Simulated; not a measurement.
**Notes on LiBeBO₃**

```xyz
12
Lattice="4.6568 0.0000 0.0000 2.2855 4.1266 0.0000 1.8325 1.5017 5.4397" Properties=species:S:1:pos:R:3 pbc="T T T"
Li    4.0483    0.7766    0.8878
Li    4.7265    4.8517    4.5520
Be    3.9536    3.5162    1.8626
Be    4.8212    2.1120    3.5772
B     1.7427    2.0673    1.4644
B     7.0321    3.5610    3.9753
O     2.5343    3.1518    1.1329
O     6.2405    2.4764    4.3068
O     2.2347    0.7958    1.4132
O     6.5401    4.8325    4.0265
O     3.7227    3.3717    3.5918
O     5.0521    2.2565    1.8479
```

Level: PBE, no spin polarisation; 420 eV; 5×5×4 (shifted by 0, 0.5, 0.5 steps) mesh; fermi-dirac occupations (width 0.1 eV); the program, fixed geometry.

- Forces: The largest is on B5 (and as large on other atoms): 0.25 eV/Å, components (-0.12, -0.21, 0.05). It makes 53° with the line to a nearest neighbour, O9 at 1.36 Å.
- Stress: The pressure is -0.6 GPa (compression positive), so with the atoms held at these fractions the cell would first shrink. The principal stresses -1.2, -0.7, 0.2 GPa differ, so its shape would change too.
- Band edges: Within 0.7 eV of the edges, the states project mainly on O p (97 %) below the gap and on B p (49 %) and O p (22 %) above it.
- Formation energy: -2.50 eV an atom against the elements' usual phases (free molecules for gases, crystals otherwise, with no correction for O₂ or N₂), so it is bound against them; other compounds may still compete. Relaxing would lower it.
- Electronic structure: The gap on the k mesh is 6.36 eV; the mesh may miss the band edges, so the true gap of this level can be smaller.
- Charges: Bader charges in e: Li +0.89, Be +1.74, B +2.34, O -1.68 to -1.64. In the mean B gives up most and O takes most.

Origin: a database entry at a rescaled volume. Caveats: an odd or shifted mesh can miss the band edges, so this level's true gap may be smaller.

Run time: the run behind this (12 atoms in its input) needed 2 min on one thread (processor not recorded). The program was a development build.
